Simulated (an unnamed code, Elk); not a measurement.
CaS by two all-electron programs

```xyz
2
Lattice="0.0000 2.8430 2.8430 2.8430 0.0000 2.8430 2.8430 2.8430 0.0000" Properties=species:S:1:pos:R:3 pbc="T T T"
Ca    0.0000    0.0000    0.0000
S     2.8430    2.8430    2.8430
```

Atom numbers follow the list: Ca1, S2.

The cell is COD entry 1011236, as deposited and not checked against the literature; nothing was relaxed. It is an old determination, and later ones may differ.

All numbers are computed: DFT, PBE, all-electron LAPW, scalar-relativistic (unnamed code); DFT, PBE, all-electron APW+lo, Dirac cores, scalar-relativistic bands (Elk 11.2.3 with local patches).

For LAPW: a Γ-centred 7×7×7 k mesh, Fermi–Dirac smearing of 0.01 eV, basis error target 0.25 meV/atom, no spin polarisation. Elk uses a Γ-centred 8×8×8 k mesh, Fermi–Dirac smearing of 0.0272 eV, R·Kmax = 8 on the mean sphere radius, lmax = 10; local orbitals for empty d or f shells were added to the species files.

Levels are in eV from the valence-band top of each run, named by the unnamed code's filling and matched by band index.

| quantity | unnamed code | Elk | difference |
| --- | --- | --- | --- |
| band gap (eV) | 2.352 | 2.351 | -0.001 |
| third level below zero at U (0.625, 0.250, 0.625) | -2.044 | -2.044 | 0.000 |
| highest filled level at U (0.625, 0.250, 0.625) | -1.025 | -1.025 | 0.000 |
| lowest empty level at U (0.625, 0.250, 0.625) | 3.679 | 3.679 | 0.000 |
| third level below zero at K (0.375, 0.375, 0.750) | -2.044 | -2.044 | 0.000 |
| highest filled level at K (0.375, 0.375, 0.750) | -1.025 | -1.025 | 0.000 |
| lowest empty level at K (0.375, 0.375, 0.750) | 3.679 | 3.679 | 0.000 |
| third level below zero at W (0.500, 0.250, 0.750) | -1.788 | -1.788 | 0.000 |
| highest filled level at W (0.500, 0.250, 0.750) | -1.554 | -1.554 | 0.000 |
| lowest empty level at W (0.500, 0.250, 0.750) | 4.829 | 4.830 | +0.001 |

Task: How closely do the listed levels (all under 8 eV) agree, and where least?

Result: On average within 0 meV; the largest difference is 1 meV, for the lowest empty level at W (0.500, 0.250, 0.750). Mesh, smearing or basis can differ between the runs, so the differences give a measure of numerical error and don't rank the programs.

Wall times with 2 atoms in the input: unnamed code, 6.9 s on one thread of Intel Xeon Platinum 8488C (Sapphire Rapids). Time covers all that its run computed. The hosts were shared, so the times are rough. The unnamed code was a development build.
